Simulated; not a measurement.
Ag5Pb2O6: the relaxed cell by functional

The starting cell is an entry of the Crystallography Open Database (2007):

```
Ag Pb O
1.0
     5.94050    0.00000    0.00000
    -2.97025    5.14462    0.00000
     0.00000    0.00000    6.43490
Ag Pb O
5 2 6
Cartesian
  0.0000 0.0000 1.5521
  0.0000 0.0000 4.8828
  2.9703 0.0000 0.0000
  -1.4851 2.5723 0.0000
  1.4851 2.5723 0.0000
  2.9703 1.7149 3.2174
  0.0000 3.4297 3.2174
  3.6882 0.0000 4.4349
  -1.8441 3.1940 4.4349
  1.1262 1.9506 4.4349
  -1.1262 1.9506 2.0000
  2.2523 0.0000 2.0000
  1.8441 3.1940 2.0000
```

Atoms and cell were relaxed at zero pressure with plane-wave PAW DFT (one set of PAW datasets, made under PBE, for all functionals; 420 eV, r2SCAN 500 eV; 6×6×5 Γ-centred mesh, fermi-dirac occupations of width 0.100 eV; no spin polarisation, no spin-orbit coupling, no dispersion correction), keeping the symmetry (P-31m, No. 162).

Which functional gives the smallest cell, and how wide is the spread?

The relaxed conventional cells:

| functional | a (Å) | c (Å) | volume (Å³/atom) | formation energy (eV/atom) |
| --- | --- | --- | --- | --- |
| LDA | 5.832 | 6.369 | 14.43 | -0.623 |
| PBEsol | 5.916 | 6.428 | 14.99 | -0.477 |
| PBE | 6.057 | 6.505 | 15.90 | -0.459 |
| r2SCAN | 5.952 | 6.463 | 15.25 | -0.565 |
| the entry | 5.941 | 6.435 | 15.13 | – |

LDA gives the smallest volume and PBE the largest, 10.2 % more, the usual order, since LDA overbinds and PBE's gradient terms loosen the lattice. Against the entry's volume: LDA -4.6 %, PBEsol -0.9 %, PBE +5.1 %, r2SCAN +0.8 %; r2SCAN and PBEsol come about as near. The formation energies span 0.16 eV an atom, lowest under LDA.

Caveats: each relaxation keeps the start's symmetry, so a distorted cell may lie lower; computed cells are at 0 K with fixed nuclei, while the entry holds thermal expansion, often some tenths of a per cent in volume and more in soft crystals; no spin-orbit coupling, which moves formation energies of heavy elements; formation energies are at zero smearing against the elements' usual phases under the same functional, gases as free molecules, uncorrected.

Time and hardware: 5 timed runs behind this (inputs of 13 atoms) needed 36 to 56 s of wall time each (median 53 s), on 4 threads of AMD EPYC 9R14 (Zen 4). Launch command: `dft run input.yaml --threads 4 --pin off --max-ram 10240MiB --backend cpu --events-out ev --progress --plain --runs-dir out`. The hosts were shared, so the times are rough. The program was a development build.
